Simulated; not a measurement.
# TiB: the cost of one run

Method: DFT, PBE, all-electron LAPW, scalar-relativistic.

1 further run of the same task is left out (it didn't finish). Runs told in other sessions of the task aren't counted.

### Step 1. The structure to begin with

It takes space group F-43m (No. 216, cubic). The conventional cell has a = 4.202 Å, b = 4.202 Å, c = 4.202 Å, α = 90.00°, β = 90.00°, γ = 90.00°. Ti (site symmetry -43m) has 4 B at 1.82 Å in its first shell of neighbours. B (site symmetry -43m) is surrounded by 4 Ti at 1.82 Å.

Coordinates:

```
CELL_PARAMETERS angstrom
0.00000 2.10100 2.10100
2.10100 0.00000 2.10100
2.10100 2.10100 0.00000
ATOMIC_POSITIONS crystal
Ti 0.75000 0.75000 0.75000
B 0.00000 0.00000 0.00000
```

The cell comes from a crystallographic database entry that wasn't checked; take it as a given geometry, which may be far from equilibrium.

Atoms are numbered in the order of the input: Ti1, B2.

### Step 2. With all sphere radii typed as 0.655 Å

input.yaml reads:

```yaml
crystal:
  lattice:
    - [0.0, 2.101, 2.101]
    - [2.101, 0.0, 2.101]
    - [2.101, 2.101, 0.0]
  atoms:
    - { symbol: Ti, position: [0.75, 0.75, 0.75] }
    - { symbol: B, position: [0.0, 0.0, 0.0] }
kpoints:
  mp_grid: { grid: [13, 13, 13] }
scf:
  occupations: { method: fermi_dirac, width: 0.05 }
hamiltonian:
  xc: pbe
  pseudopotentials:
    kind: all_electron
    lapw: { basis_error: 0.00025, muffin_tin_radii: { B: 0.655, Ti: 0.655 } }
output:
  forces: true
  stress: true
  eigenvalues: true
```

Launch:

```sh
$ dft run input.yaml --threads 1 --pin off --max-ram 2048MiB --backend cpu --events-out ev --progress --plain --runs-dir out
```

**Question.** How long does this run take on 1 thread of Arm Neoverse V2, shared host, and how much memory does it need?

About 1.7 min, with a peak of 0.62 GiB.
